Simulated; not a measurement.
A relaxation computed with an electronic-structure code, from input to last step.

```yaml
crystal:
  lattice:
    - [6.447453858, -1.9119285157, 0.0088760071]
    - [6.447453858, 1.9119285157, 0.0088760071]
    - [-0.0527836581, 0.0, 3.9226409595]
  atoms:
    - { symbol: Nb, position: [0.8536457123, 0.8536457123, 0.9334866483] }
    - { symbol: Nb, position: [0.1463542877, 0.1463542877, 0.0665133517] }
    - { symbol: O, position: [0.8512102742, 0.8512102742, 0.4879447902] }
    - { symbol: O, position: [0.1487897258, 0.1487897258, 0.5120552098] }
    - { symbol: O, position: [0.0, 0.0, 0.0] }
    - { symbol: O, position: [0.6847908519, 0.6847908519, 0.0039708332] }
    - { symbol: O, position: [0.3152091481, 0.3152091481, 0.9960291668] }
basis:
  ecutwfc: 500
kpoints:
  mp_grid: { grid: [6, 6, 6] }
hamiltonian:
  xc: r2scan
scf:
  occupations: { method: gaussian, width: 0.02 }
output:
  forces: true
  stress: true
  eigenvalues: true
relax:
  adjacent_minimum: "off"
  f_tol: 0.008
  max_steps: 40
```

```bash
dft run input.yaml --threads 2 --pin off --max-ram 5120MiB --backend cpu --events-out ev --progress --plain --runs-dir out
```

Method: DFT r2SCAN, scalar-relativistic, plane waves, PAW.

Of 6 frames 6 are shown, positions in Å and forces in eV/Å; the SCF threshold varies from step to step.

```xyz
7
Lattice="6.4475 -1.9119 0.0089 6.4475 1.9119 0.0089 -0.0528 0.0000 3.9226" Properties=species:S:1:pos:R:3:forces:R:3 pbc="T T T" step=1 free_energy_over_end_meV_per_atom=4.10
Nb   10.9584    0.0000    3.6769    0.0008    0.0000    0.8659
Nb    1.8837    0.0000    0.2635   -0.0008    0.0000   -0.8659
O    10.9505    0.0000    1.9291   -0.0340    0.0000   -0.8587
O     1.8916    0.0000    2.0112    0.0340    0.0000    0.8587
O     0.0000    0.0000    0.0000    0.0000    0.0000    0.0000
O     8.8301    0.0000    0.0277   -0.0066    0.0000   -0.0071
O     4.0120    0.0000    3.9127    0.0066    0.0000    0.0071
7
Lattice="6.4475 -1.9119 0.0089 6.4475 1.9119 0.0089 -0.0528 0.0000 3.9226" Properties=species:S:1:pos:R:3:forces:R:3 pbc="T T T" step=2 free_energy_over_end_meV_per_atom=1.52
Nb   10.9576    0.0000    3.6800    0.0196    0.0000    0.5112
Nb    1.8845    0.0000    0.2604   -0.0196    0.0000   -0.5112
O    10.9433    0.0000    1.9186   -0.0090    0.0000   -0.4339
O     1.8988    0.0000    2.0218    0.0090    0.0000    0.4339
O     0.0000    0.0000    0.0000    0.0000    0.0000    0.0000
O     8.8294    0.0000    0.0252   -0.0153    0.0000    0.0254
O     4.0127    0.0000    3.9152    0.0153    0.0000   -0.0254
7
Lattice="6.4475 -1.9119 0.0089 6.4475 1.9119 0.0089 -0.0528 0.0000 3.9226" Properties=species:S:1:pos:R:3:forces:R:3 pbc="T T T" step=3 free_energy_over_end_meV_per_atom=0.06
Nb   10.9584    0.0000    3.6997   -0.0199    0.0000    0.0805
Nb    1.8837    0.0000    0.2407    0.0199    0.0000   -0.0805
O    10.9383    0.0000    1.9208    0.0115    0.0000   -0.0562
O     1.9038    0.0000    2.0196   -0.0115    0.0000    0.0562
O     0.0000    0.0000    0.0000    0.0000    0.0000    0.0000
O     8.8270    0.0000    0.0219   -0.0098    0.0000    0.0187
O     4.0151    0.0000    3.9184    0.0098    0.0000   -0.0187
7
Lattice="6.4475 -1.9119 0.0089 6.4475 1.9119 0.0089 -0.0528 0.0000 3.9226" Properties=species:S:1:pos:R:3:forces:R:3 pbc="T T T" step=4 free_energy_over_end_meV_per_atom=0.00
Nb   10.9580    0.0000    3.7038    0.0182    0.0000    0.0093
Nb    1.8841    0.0000    0.2366   -0.0182    0.0000   -0.0093
O    10.9401    0.0000    1.9217    0.0021    0.0000   -0.0077
O     1.9020    0.0000    2.0187   -0.0021    0.0000    0.0077
O     0.0000    0.0000    0.0000    0.0000    0.0000    0.0000
O     8.8261    0.0000    0.0244    0.0102    0.0000   -0.0003
O     4.0160    0.0000    3.9160   -0.0102    0.0000    0.0003
7
Lattice="6.4475 -1.9119 0.0089 6.4475 1.9119 0.0089 -0.0528 0.0000 3.9226" Properties=species:S:1:pos:R:3:forces:R:3 pbc="T T T" step=5 free_energy_over_end_meV_per_atom=0.00
Nb   10.9589    0.0000    3.7045   -0.0236    0.0000   -0.0048
Nb    1.8832    0.0000    0.2359    0.0236    0.0000    0.0048
O    10.9416    0.0000    1.9217    0.0025    0.0000    0.0030
O     1.9005    0.0000    2.0187   -0.0025    0.0000   -0.0030
O     0.0000    0.0000    0.0000    0.0000    0.0000    0.0000
O     8.8271    0.0000    0.0249   -0.0040    0.0000   -0.0004
O     4.0150    0.0000    3.9155    0.0040    0.0000    0.0004
7
Lattice="6.4475 -1.9119 0.0089 6.4475 1.9119 0.0089 -0.0528 0.0000 3.9226" Properties=species:S:1:pos:R:3:forces:R:3 pbc="T T T" step=6 free_energy_over_end_meV_per_atom=0.00
Nb   10.9583    0.0000    3.7042    0.0055    0.0000   -0.0003
Nb    1.8838    0.0000    0.2362   -0.0055    0.0000    0.0003
O    10.9418    0.0000    1.9216   -0.0006    0.0000    0.0000
O     1.9003    0.0000    2.0188    0.0006    0.0000    0.0000
O     0.0000    0.0000    0.0000    0.0000    0.0000    0.0000
O     8.8274    0.0000    0.0247   -0.0035    0.0000    0.0003
O     4.0147    0.0000    3.9157    0.0035    0.0000   -0.0003
```

Time: 80 s on 2 threads of Arm Neoverse V2, with other jobs on the host, peak memory 0.81 GiB.